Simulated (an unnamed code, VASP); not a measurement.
# HfO2 in two plane-wave programs

One calculation is typed for both programs; each brings its own data sets. How far apart do they land? The cell is taken from a series of runs on this material, whose earlier steps may have relaxed, scaled, displaced or heated it; both programs get it as it stands.

Program: the unnamed code. Level of theory: plane waves, with VASP 6.6.1 beside it; PBEsol. Results are calculated unless marked as measured.

## Step 1: The starting structure

The cell holds 96 atoms: 32 Hf and 64 O. Its edges and angles: a = 10.191 Å, b = 10.354 Å, c = 10.541 Å, α = 90.0°, β = 99.6°, γ = 90.0°. It derives from HfO2 (HfO2 (P2_1/c)). Nearest the centre at fractional (0.638, 0.521, 0.604): Hf32 at 0.01 Å, O93 at 2.04 Å, O46 at 2.04 Å, O76 at 2.13 Å, O88 at 2.14 Å, O91 at 2.17 Å, O65 at 2.23 Å, O90 at 2.23 Å. The cell carries charge −1.

## Step 2: unnamed code: single point, PBEsol

The unnamed code runs on its default PAW (the set named soft_2) files.

With cell and atoms fixed, the geometry can't cause a difference; cores, projectors, grids and the points listed under the comparison can.

Input file input.yaml:

```yaml
crystal:
  checkpoint: "../qm1_M1_trap.semirelax.run"
  host: checkpoint
total_charge: -1
basis:
  ecutwfc: 420
  xc_grid: 2
hamiltonian:
  xc: pbesol
kpoints:
  mp_grid: { grid: [1, 1, 1] }
magnetization:
  spin_polarized: true
  initial_magnetization: 1
  spin_locking: { lock_magnetization: hard }
scf:
  occupations: { method: fermi_dirac, width: 0.01 }
  max_iter: 100
output:
  forces: true
  charged_corrections:
    epsilon: [[5.04, 0.0, 0.14], [0.0, 5.06, 0.0], [0.14, 0.0, 4.75]]
    static_epsilon: [[20.63, 0.0, 1.36], [0.0, 18.82, 0.0], [1.36, 0.0, 15.26]]
    defect_position: [0.638068, 0.520968, 0.603954]
  eigenvalues: true
  eigenstates: { localisation: true }
  populations: true
  efg: {}
  write_density: true
  write_potential: true
  volumetric_format: npy
checkpoint:
  read: "../qm1_M1_trap.semirelax.run"
  write: "../qm1_M1_trap.semi.run"
  compress: false
  write_wavefunctions: false
  write_every: 100000
```

Started as:

```sh
$ dft run input.yaml --threads 10 --pin off --max-ram 65945MiB --backend cuda --events-out ev --progress --plain --runs-dir out
```

Numbers of over 12 decimals in the logs are rounded to 6 here.

The program printed:

```text
crystal.checkpoint: the structure is that of <dir>, a `relax` run, at its step 4: its result, under pbesol at a charge of -1 e; 96 atoms read, 1 with a starting moment; crystal.structure_sha256 for this input is
Hf: output.efg is read without spin–orbit coupling, which moves field gradients at and beside such atoms by some per cent and up to a factor of two; PAW files take it under magnetization.noncollinear and magnetization.spin_orbit
Engine: dft, x86_64-unknown-linux-gnu
Pseudopotentials: kind: paw
Pseudopotential: Hf, paw, valence charge 26, recommended cutoff 420 eV (normal), Hf.paw
Pseudopotential: O, paw, valence charge 6, recommended cutoff 420 eV (normal), O.paw
Functional definition: PBEsol
  exchange = pbesol_x
  correlation = pbesol_c
device memory: the entry about to start is reckoned to put 7.7 GiB on a device that reports 78.6 GiB free
GPU FFT provider: cuFFT
GPU libraries: cuBLAS 13.8.2, cuFFT 12.4.0, cuSOLVER 12.3.4
Crystal: 96 atoms, lattice volume = 1096.717 Å³
Basis set: ecut = 420 eV, 21483 PW (Γ), exchange–correlation on 144×144×144 points (8 copies of the dense FFT grid, shifted against one another)
Bands: 731, of which v1, the nominal top of the filled ones, is band 609 counted from 1 (608 counted from 0)
Symmetry: 1 space group operations
Space group: P1 (ITA 1), of the structure as read, at distance tolerance 1.0e-4 Å
Magnetic group: BNS 1.1 (UNI 1), of the structure as read, at distance tolerance 1.0e-4 Å
k-points: 1
Non-local potential: Hf, projectors of the file, l = 0: 3, l = 1: 2, l = 2: 2, l = 3: 3
Non-local potential: O, projectors of the file, l = 0: 2, l = 1: 2, l = 2: 1
PAW form: soft (Blöchl's): semilocal exchange-correlation on the pseudo side does not see the compensation charge
PAW frozen core: Hf, regenerated for the run's functional, and the local potential with it (the file was generated under x = pbe(κ = 0.804, μ = 0.219515), c = pbe(β = 0.066725))
PAW frozen core: O, regenerated for the run's functional, and the local potential with it (the file was generated under x = pbe(κ = 0.804, μ = 0.219515), c = pbe(β = 0.066725))
PAW one-centre angular grid: Hf, 590 points (default); XC on 64 Gauss nodes
PAW one-centre angular grid: O, 110 points (default); XC on 64 Gauss nodes
Initial density: read from a saved state, or passed on in memory by an earlier SCF of this step, an earlier step, the calling program or the single point that the run made first
Starting moments: Σ|m| = 1 μB on 1 of 96 sites; this step starts from the density that it was given
Initial wavefunctions: those read from a saved state, or passed on in memory by an earlier step or the calling program
GPU buffer pool allocated for 373248 grid points (all kernels)
GPU transforms: local potential and band sums: pruned to the plane-wave sphere, on 72×72×72
Functional: x = pbesol(κ = 0.804, μ = 0.123457), c = pbesol(β = 0.046)
SCF iter   1: F=—  HF=-535190.804529 eV  |F-HF|=—  |Δ(HF+E_count)|=         —  Δρ=1.23e-6 (↑1.23e-6 ↓1.23e-6)  dr2=6.84e-8  dr2_m=4.62e-11  M=1.000 μB ∫|m|=1.154 μB  β_m=0.30  ethr=1.78e-11  ⟨swp⟩=4.0  Hψ=3651  notcnv=0
preconditioner: auto → Resta (q_TF=auto, 2.776 Å⁻¹)  ε∞=5.5  [insulator: Δε(μ)=0.393 eV  Ē_g=18.024 eV  σ=0.010 eV  W_gap=1.00  n_scr=410 (ndim 8)  ℏωp=38.1 eV  f_vac=0.070  D(μ)=0.00/eV (n_scr^D=0)  ε∞_Penn≈5.5]
spin=Collinear: Resta preconditioning applied to the charge; magnetization (m = ρ↑ − ρ↓) channel mixes plain (no charge-response kernel on spin).
SCF iter   2: F=-535190.804529 eV  HF=-535190.804529 eV  |F-HF|=1.99e-8  |Δ(HF+E_count)|=   1.20e-8  Δρ=9.88e-7 (↑9.88e-7 ↓9.84e-7)  dr2=4.62e-8  dr2_m=2.47e-11  M=1.000 μB ∫|m|=1.154 μB  ethr=5.62e-12  ⟨swp⟩=6.5  Hψ=7803  notcnv=0
SCF 1 converged in 2 iterations: F = -535190.804529 eV  dr2 = 4.62e-8
  greatest PAW one-centre occupation: 0.999 electrons in one spin orbital (limit 2), on the Hf atom at site 86 (counted from 0), in its partial waves of l = 3
SCF converged after 2 iterations
Magnetization: 1.0000 μB (609.0000 up, 608.0000 down)
Absolute magnetization: 1.1715 μB (∫|ρ↑−ρ↓|, with the PAW one-centre terms)
Spin contamination: 0.0003 ħ² per cell (⟨S²⟩ above its minimum at these occupations)
[...]
--- Löwdin populations: 96 sites ---
  site symbol       q [e]    m [muB]
     0     Hf     24.6474     0.0303
     1     Hf     24.6474     0.0303
     2     Hf     24.6474     0.0303
     3     Hf     24.6474     0.0303
     4      O      6.6629     0.0023
     5      O      6.6629     0.0023
     6      O      6.6629     0.0023
     7      O      6.6629     0.0023
     8      O      6.6234    -0.0021
     9      O      6.6234    -0.0021
    10      O      6.6234    -0.0021
    11      O      6.6234    -0.0021
    12     Hf     24.6474     0.0303
    13     Hf     24.6474     0.0303
    14     Hf     24.6474     0.0303
    15     Hf     24.6474     0.0303
    16      O      6.6629     0.0023
    17      O      6.6629     0.0023
    18      O      6.6629     0.0023
    19      O      6.6629     0.0023
    20      O      6.6234    -0.0021
    21      O      6.6234    -0.0021
    22      O      6.6234    -0.0021
    23      O      6.6234    -0.0021
[...]
88      O      6.6629     0.0023
    89      O      6.6629     0.0023
    90      O      6.6629     0.0023
    91      O      6.6629     0.0023
    92      O      6.6234    -0.0021
    93      O      6.6234    -0.0021
    94      O      6.6234    -0.0021
    95      O      6.6234    -0.0021
  spilling = 0.002566 (of n_electrons = 1217.000000)
```

Wall time 9.7 s (1 × NVIDIA H100 80GB HBM3 with 10 threads of AMD EPYC 7R13 (Zen 3), shared host); peak memory 2 GiB.

## Step 3: VASP: single point, PBEsol

The same cell, functional, mesh and smearing now go to VASP, with its own data sets.

Lines of VASP's logs that name or quote its potential files are left out.

Input file INCAR:

```
SYSTEM = HfO2
PREC = Accurate
ENCUT = 520
EDIFF = 1E-06
NELM = 200
ISMEAR = -1
SIGMA = 0.01
LREAL = Auto
ALGO = Normal
GGA = PS
NELECT = 705
NBANDS = 424
ISPIN = 2
MAGMOM = 0.01 0.01 0.01 0.01 0.01 0.01 0.01 0.01 0.01 0.01 0.01 0.01 0.01 0.01 0.01 0.01 0.01 0.01 0.01 0.01 0.01 0.01 0.01 0.01 0.01 0.01 0.01 0.01 0.01 0.01 0.01 0.01 0 0 0 0 -0 -0 -0 -0 0 0 0 0 -0 -0 -0 -0 0 0 0 0 -0 -0 -0 -0 0 0 0 0 -0 -0 -0 -0 0 0 0 0 -0 -0 -0 -0 0 0 0 0 -0 -0 -0 -0 0 0 0 0 -0 -0 -0 -0 0 0 0 0 -0 -0 -0 -0
LASPH = .TRUE.
LMAXMIX = 4
LORBIT = 11
LWAVE = .FALSE.
LCHARG = .FALSE.
ISIF = 2
NUPDOWN = 1
GGA_COMPAT = .FALSE.
NCORE = 2
```

Input file POSCAR:

```
HfO2
1.0
   10.1913300202      0.0000000000     -0.0038078473
    0.0000000000     10.3540465653      0.0000000000
   -1.7567397047      0.0000000000     10.3939573513
Hf O
32 64
Direct
    0.1387957146      0.2283160781      0.3535618439
    0.3610172246      0.4783160781      0.3961136226
[... 3 atom lines left out ...]
    0.3610172246      0.4783160781      0.8961136226
    0.3610172246      0.2716269238      0.6461136226
[... 7 atom lines left out ...]
    0.3610172246      0.7716269238      0.6461136226
[... 1 atom line left out ...]
    0.6387957146      0.2283160781      0.3535618439
    0.8610172246      0.4783160781      0.3961136226
[... 2 atom lines left out ...]
    0.6387957146      0.2283160781      0.8535618439
    0.8610172246      0.4783160781      0.8961136226
    0.8610172246      0.2716269238      0.6461136226
[... 1 atom line left out ...]
    0.6387957146      0.7283160781      0.3535618439
[... 3 atom lines left out ...]
    0.6387957146      0.7283160781      0.8535618439
[... 1 atom line left out ...]
    0.8610172246      0.7716269238      0.6461136226
    0.6387957146      0.5216269238      0.6035618439
    0.2228181528      0.3704443527      0.4900200000
[... 5 atom lines left out ...]
    0.4639046043      0.3304972872      0.3300282308
[... 6 atom lines left out ...]
    0.4639046043      0.4194457147      0.5800282308
    0.4639046043      0.3304972872      0.8300282308
[... 2 atom lines left out ...]
    0.2769947864      0.6204443527      0.2596554665
[... 4 atom lines left out ...]
    0.4639046043      0.8304972872      0.3300282308
    0.0359083349      0.5804972872      0.4196472357
[... 1 atom line left out ...]
    0.2769947864      0.6204443527      0.7596554665
    0.2769947864      0.6294986492      0.5096554665
[... 1 atom line left out ...]
    0.0359083349      0.6694457147      0.6696472357
    0.4639046043      0.9194457147      0.5800282308
    0.4639046043      0.8304972872      0.8300282308
    0.0359083349      0.5804972872      0.9196472357
    0.7228181528      0.3704443527      0.4900200000
[... 2 atom lines left out ...]
    0.7228181528      0.3794986492      0.2400200000
[... 4 atom lines left out ...]
    0.7228181528      0.3704443527      0.9900200000
    0.7769947864      0.1204443527      0.7596554665
    0.7769947864      0.1294986492      0.5096554665
    0.7228181528      0.3794986492      0.7400200000
    0.5359083349      0.1694457147      0.6696472357
    0.9639046043      0.4194457147      0.5800282308
    0.9639046043      0.3304972872      0.8300282308
[... 1 atom line left out ...]
    0.7228181528      0.8704443527      0.4900200000
    0.7769947864      0.6204443527      0.2596554665
    0.7769947864      0.6294986492      0.0096554665
[... 1 atom line left out ...]
    0.5359083349      0.6694457147      0.1696472357
[... 2 atom lines left out ...]
    0.5359083349      0.5804972872      0.4196472357
[... 1 atom line left out ...]
    0.7769947864      0.6204443527      0.7596554665
    0.7769947864      0.6294986492      0.5096554665
    0.7228181528      0.8794986492      0.7400200000
    0.5359083349      0.6694457147      0.6696472357
[... 2 atom lines left out ...]
    0.5359083349      0.5804972872      0.9196472357
```

Input file KPOINTS:

```
Automatic mesh
0
Gamma
1 1 1
0 0 0
```

Potentials, in the order of the species: Hf_pv and O (PBE family, release 64).

Started as:

```sh
$ mpirun -np 8 vasp_gam
```

The program printed:

```text
[banner, memory and clock lines left out]
running    8 mpi-ranks, on    1 nodes
[...]
|                                                                             |
|               ----> ADVICE to this user running VASP <----                  |
|                                                                             |
|     You enforced a specific xc type in the INCAR file but a different       |
|     [... a line on the potential file left out ...]
|     I HOPE YOU KNOW WHAT YOU ARE DOING!                                     |
|                                                                             |

 LDA part: xc-table for (Slater+PW92), standard interpolation
 POSCAR, INCAR and KPOINTS ok, starting setup
[...]
entering main loop
       N       E                     dE             d eps       ncg     rms          rms(c)
DAV:   1     0.795805987768E+04    0.79581E+04   -0.44832E+05  1696   0.177E+03
DAV:   2    -0.274319463776E+03   -0.82324E+04   -0.78392E+04  2272   0.510E+02
DAV:   3    -0.114332280492E+04   -0.86900E+03   -0.86026E+03  1928   0.147E+02
DAV:   4    -0.116735493110E+04   -0.24032E+02   -0.23912E+02  1992   0.247E+01
DAV:   5    -0.116783266989E+04   -0.47774E+00   -0.47629E+00  1968   0.343E+00BRMIX: very serious problems
 the old and the new charge density differ
 old charge density:   704.00000 new  705.00000
    0.321E+02
DAV:   6    -0.101507184133E+04    0.15276E+03   -0.83601E+02  1976   0.416E+01    0.264E+02
DAV:   7    -0.101213402914E+04    0.29378E+01   -0.56942E+01  1968   0.136E+01    0.108E+02
DAV:   8    -0.101193660103E+04    0.19743E+00   -0.39430E+00  2152   0.289E+00    0.127E+01
DAV:   9    -0.101169907193E+04    0.23753E+00   -0.67352E-01  1888   0.155E+00    0.933E+00
[...]
DAV:  15    -0.101170178694E+04   -0.19886E-05   -0.16507E-05  1936   0.662E-03    0.412E-02
DAV:  16    -0.101170178922E+04   -0.22822E-05   -0.32602E-06  1488   0.302E-03    0.475E-03
DAV:  17    -0.101170178956E+04   -0.34239E-06   -0.36535E-07  1080   0.119E-03
   1 F= -.10117018E+04 E0= -.10117018E+04  d E =-.178550E-08  mag=     1.0000
```

OUTCAR, selected parts (step 3):

```text
  FREE ENERGIE OF THE ION-ELECTRON SYSTEM (eV)
  ---------------------------------------------------
  free  energy   TOTEN  =     -1011.7017895603 eV

  energy  without entropy=    -1011.7017895585  energy(sigma->0) =    -1011.70178956

 magnetization (x)
# of ion       s       p       d       tot
------------------------------------------
    1        0.001   0.001   0.022   0.023
    2        0.001   0.001   0.022   0.023
    3        0.001   0.001   0.022   0.023
    4        0.001   0.001   0.022   0.023
    5        0.001   0.001   0.022   0.023
    6        0.001   0.001   0.022   0.023
    7        0.001   0.001   0.022   0.023
    8        0.001   0.001   0.022   0.023
    9        0.001   0.001   0.022   0.023
   10        0.001   0.001   0.022   0.023
   11        0.001   0.001   0.022   0.023
   12        0.001   0.001   0.022   0.023
   13        0.001   0.001   0.022   0.023
[...]
--------------------------------------------------
tot          0.025   0.010   0.689   0.724
```

The run ends at a pressure of -1.78 GPa, with forces up to 0.072 eV/Å.

## Step 4: Comparison

Known differences besides the potentials themselves: VASP starts from the moments at which the unnamed code ended; the cutoff is 420 eV in the unnamed code and 520 eV in VASP (PREC = Accurate, projectors in real space); the unnamed code makes its cores anew for this functional, VASP keeps those of its PBE data sets. Total energies have different zeros and are not compared.

Both answers:

```tsv
quantity	unnamed code	VASP	difference
total moment, fixed by the input (μB)	1.00	1.00	0.00
```

Forces on 10 of the 96 atoms, those with the largest forces and the largest differences (eV/Å; atoms numbered as in POSCAR):

```tsv
atom	unnamed code x, y, z	VASP x, y, z
Hf1	0.000, -0.004, 0.001	-0.039, -0.015, -0.059
Hf2	-0.001, -0.004, -0.001	0.039, -0.015, 0.059
Hf3	-0.001, 0.004, -0.001	0.039, 0.015, 0.059
Hf4	0.000, 0.004, 0.001	-0.039, 0.015, -0.059
Hf5	0.000, -0.004, 0.001	-0.039, -0.015, -0.059
Hf6	0.000, -0.004, -0.001	0.039, -0.015, 0.059
Hf7	-0.001, 0.004, -0.001	0.039, 0.015, 0.059
Hf17	0.001, -0.004, 0.002	-0.039, -0.015, -0.059
Hf22	0.000, -0.004, -0.002	0.039, -0.015, 0.059
Hf29	0.001, -0.004, 0.002	-0.039, -0.015, -0.059
```

The forces differ by 33 meV/Å r.m.s., where the r.m.s. force is 0.005 eV/Å in the unnamed code and 0.034 eV/Å in VASP: the atoms lie near their places of rest in the unnamed code, so a percentage would say little (all taken over all components). The cell carries a charge of -1 e against a uniform background, so its pressure also hangs on how the neutralising background is counted, and in a defect's cell a gap may be the spacing between its levels.

## Step 5: Summary of results

```
r.m.s. force difference (single point, PBEsol) : 33 meV/Å
```

The r.m.s. force difference is 33 meV/Å (single point, PBEsol), beyond the 12 meV/Å picked in this series as the mark of a large difference. The data sets hold unlike numbers of valence electrons (1217 in the unnamed code and 705 in VASP), so part of the differences may come from the potentials. What causes the difference of the single point, PBEsol pair stays open here. Such differences can come from data sets, numerical settings and the points named under the comparisons, not from the functional's error against experiment.

[Lines on the potential files, build, host, timing and source positions are cut from VASP's logs without a mark.]

[Logs are printed without paths, hosts, clocks, repeated set-up lines and the standing remarks that a program may print on its own settings, such as how far it seeks lower states.]

[Hosts, paths, dates, database ids (printed as entryN), source tags and the programs' standing remarks are cut or masked in the printed files.]

[VASP runs that did not converge can be left out without a line of their own.]
